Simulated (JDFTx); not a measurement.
**CsAu under changes of volume**

One of the cells (38.600 Å³/atom); the others are scaled copies at fixed shape and fractional positions:

```
CELL_PARAMETERS angstrom
4.25800 0.00000 0.00000
0.00000 4.25800 0.00000
0.00000 0.00000 4.25800
ATOMIC_POSITIONS crystal
Au 0.00000 0.00000 0.00000
Cs 0.50000 0.50000 0.50000
```

| Quantity | Value |
| --- | --- |
| Program | JDFTx 1.7.0 (patched build) |
| Functional | LDA |
| Potentials or basis | PseudoDojo-SR-LDA-0.4.1-standard with smoothed tails |
| Cutoff | 871 eV |
| Density cutoff | 6966 eV |
| k mesh | 6 × 6 × 6 |
| Occupations | fermi-dirac, width 0.05 eV |
| Spin | no spin polarisation |

```csv
volume (Å³/atom),energy over the lowest point (meV/atom),pressure (GPa),gap on the mesh (eV)
36.284,0.00,-2.0,0.81
37.056,7.95,-2.2,0.84
37.828,17.07,-2.4,0.87
38.600,27.15,-2.6,0.90
39.372,37.98,-2.7,0.92
40.144,?,?,?
40.916,61.66,-3.0,0.97
```

Problem. What does the run at 40.144 Å³/atom give?

Solution. Energy over the lowest point 49.50 meV/atom; pressure -2.8 GPa; gap on the mesh 0.95 eV.

Worked out: A Birch-Murnaghan fit of order 3 (a polynomial in V^(-2/3)) to the other rows has no minimum within the range. It gives 49.55 meV/atom at 40.144 Å³/atom, against the run's 49.50, and -dE/dV = -2.5 GPa, against -2.8. A straight line through the other rows of the gap, of slope 1.33 eV per unit of ln V, gives 0.95 eV, against the run's 0.95.

Energies are extrapolated to zero smearing.

Caveats: spin-orbit coupling is left out, which moves the levels of the heavy elements.

A mesh can miss the band edges.

Run times: 7 timed runs behind this (LDA equation of state; inputs of 2 atoms) needed 2.5 to 2.7 min of wall time each (median 2.6 min), on one thread of Arm Neoverse V2. Launch command: `jdftx -c 1 -i CsAu.in -o CsAu.out`. The hosts were shared with other jobs.
